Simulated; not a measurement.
## Nb₃Os: reading a single point

```
Os Nb
1.0
     5.11014    0.00000    0.00000
     0.00000    5.11014    0.00000
     0.00000    0.00000    5.11014
Os Nb
2 6
Direct
  0.00000 0.00000 0.00000
  0.50000 0.50000 0.50000
  0.25000 0.00000 0.50000
  0.50000 0.75000 0.00000
  0.75000 0.00000 0.50000
  0.50000 0.25000 0.00000
  0.00000 0.50000 0.75000
  0.00000 0.50000 0.25000
```

Level: r2SCAN, no spin polarisation; 500 eV; 5×5×5 Γ-centred mesh; tetrahedron occupations; fixed geometry.

Question: Is the cell too large or too small?

Answer: The pressure is 5.5 GPa (compression positive), so with the atoms held at these fractions the cell would first expand.

Question: Is it stable against the elements?

Answer: -0.30 eV an atom against the elements' usual phases (free molecules for gases, crystals otherwise, with no correction for O₂ or N₂), so it is bound against them; other compounds may still compete. Relaxing would lower it.

Question: What happens at the Fermi level?

Answer: It is a metal, with about 5.5 states/eV a cell as the mean within 0.25 eV of the Fermi level, mostly Nb d (68 %) and Os d (16 %).

Question: How is the charge shared?

Answer: Bader charges in e: Nb +0.73, Os -2.18. In the mean Nb gives up most and Os takes most.

Question: Describe some of the short contacts.

Answer: Nb–Nb at 2.56 Å: least valence density 0.48 e/Å³ and ELF 0.26 there. Os–Nb at 2.86 Å: least valence density 0.34 e/Å³ and ELF 0.31 there. Both are smooth PAW fields, read partly inside the augmentation spheres.

Origin: a database entry at a rescaled volume. Caveats: empty levels are not fully converged; forces and stress under tetrahedra may miss the slope of the energy.

Run time: the run behind this (8 atoms in its input) needed 1.7 min of wall time on one thread (processor not recorded). Command: `dft run input.yaml --threads 1 --pin off --max-ram 2560MiB --backend cpu --events-out ev --progress --plain --runs-dir out`. The program was a development build.
